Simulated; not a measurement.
Runs of the program on GeSe. Symmetry: Fm-3m, No. 225, cubic system. Conventional cell: a = 5.617 Å, b = 5.617 Å, c = 5.617 Å, α = 90.00°, β = 90.00°, γ = 90.00°. Around Se (site symmetry m-3m) lie 6 Ge at 2.81 Å. Ge (site symmetry m-3m) is surrounded by 6 Se at 2.81 Å. Measurements of this composition are mostly on another form, of space group No. 62.

```csv
task,level,potentials or basis,k mesh,cutoff (eV),basis error allowed,mesh quality,gap on the mesh (eV),pressure (GPa)
band structure,PBEsol,"all-electron LAPW, scalar-relativistic",8 × 8 × 8,212,0.001 eV/atom,not flagged,(b),-1.9
single point,PBE0,all-electron PAW datasets made for the crystal,4 × 4 × 4,290,-,coarse,0.76,0.4
single point,HSE06,all-electron PAW datasets made for the crystal,4 × 4 × 4,290,-,coarse,-,-0.1
band structure,r2SCAN,"all-electron LAPW, scalar-relativistic",8 × 8 × 8,212,0.001 eV/atom,not flagged,(a),0.1
```

Alike in all rows: no spin polarisation; cell as given; smearing fermi-dirac 0.05 eV.

Question: Fill in the values left out.

Answer: (a) 0.01; (b) 0.20.

Caveats: some runs use coarse meshes; the mesh misses the band edges, which the band path finds closer together (some runs); the program warned that the printed levels may be off, so bands, gaps and densities of states are rough (some runs).

A k mesh can miss the band edges, and the runs leave out spin-orbit coupling on Ge, Se.

The runs don't all hold the same shells in valence.

Runs at the PBE level aren't shown here.

Wall times with 2 atoms in the input: r2SCAN band structure, 8.8 s; PBEsol band structure, 9.1 s; HSE06 single point, 19 s; PBE0 single point, 36 s. They ran on one thread of Intel Xeon 6975P-C (Granite Rapids). The times give a sense of scale, and aren't a controlled comparison. The hosts were shared with other jobs. The program was a development build.
